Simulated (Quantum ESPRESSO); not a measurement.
Cr2C, 3 atoms in the cell. Symmetry: P-3m1, No. 164, trigonal system. The conventional cell has a = 2.816 Å, b = 2.816 Å, c = 4.231 Å, α = 90.00°, β = 90.00°, γ = 120.00°. Cr (site symmetry 3m) has 3 C at 1.95 Å as nearest neighbours. C (site symmetry -3m) is surrounded by 6 Cr at 1.95 Å. The cell comes from a database or a generator and needn't be the stable form of this composition.

* Program: Quantum ESPRESSO 7.5
* Task: single point
* Functional: PBEsol
* Potentials or basis: GBRV 1.5 PBEsol
* Cutoff: 612 eV
* Density cutoff: 4898 eV
* k mesh: 11 × 11 × 6
* Occupations: fermi-dirac, width 0.05 eV
* Spin: collinear spin, ferromagnetic start
* Starting moments: [3.0, 3.0, 0.0] μB
* Mixing beta: 0.3
* Most SCF iterations: 120
* SCF threshold: 6e-10 Ry

Potentials or basis: GBRV 1.5 PBEsol.

The run is started by

```bash
$ OMP_NUM_THREADS=1 python run.py
```

Hardware: 2 MPI ranks on Arm Neoverse V1, on a shared host.

Question: Estimate the wall time of this run.

Answer: It took 61 s on 2 MPI ranks on Arm Neoverse V1 (shared host), peak memory 0.26 GiB a rank. Counts: scf iterations 16, k pools 2, bands 27, k points 84, g dense 22519.
